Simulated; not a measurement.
Point defect: C on a Ga site in GaAs

The calculation used an electronic-structure code, DFT LDA, scalar-relativistic, plane waves, PAW. Run with 420 eV cutoff, 2×2×2 k-mesh, Gaussian smearing of 0.02 eV, collinear spin in charge 0 alone.

Host crystal, relaxed:

```
CELL_PARAMETERS angstrom
0.00000 2.80169 2.80169
2.80169 0.00000 2.80169
2.80169 2.80169 0.00000
ATOMIC_POSITIONS crystal
Ga 0.00000 0.00000 0.00000
As 0.75000 0.75000 0.75000
```

Supercell of 54 atoms, rows in host cell vectors: 0 0 -3; 0 3 -3; 3 0 -3. Atoms relax at the host's cell from a start displaced at random by 0.06 Å near the defect, so other minima may exist. The cell is small, so energies carry finite-size errors of tenths of an eV. The host's Kohn–Sham gap is 0.49 eV. Charged cells are corrected for image charges with the computed static dielectric tensor (mean 15.8) and aligned with the host's potential at far atoms (alignment terms reach 0.12 eV; the program doubts the alignment in some charges, where it is up to 0.12 eV). No band-filling term is added, and the Fermi level counts from the host's valence band top.

Starting moments were lost in some runs.

Defect: C on a Ga site at (0.000, 0.000, 0.000) of the host cell.

**Question.** Does the neutral defect carry a moment, and how do its surroundings relax?

**Answer.** It adds no moment. The nearest neighbours before are 4 As at 2.43 Å; after relaxation the atoms near the site are 4 As at 2.12 Å; the largest move is 0.31 Å.

**Question.** Charges +1, 0 were computed. Which is stable where in the gap?

**Answer.** Among the charges computed the stable one is +1 at the valence band top, changing to 0 at 0.13 eV. In charge +1, 0 the cell has partly filled bands: a level of the defect may be part filled, the carrier may sit in the host's bands, or levels may cross between the k points, so transitions that involve it are doubtful. Levels between neighbouring charges: (+1/0) 0.13 eV.

Cost: 3 runs of about 110 core-minutes in all, on Intel Xeon Platinum 8375C (Ice Lake) (shared hosts).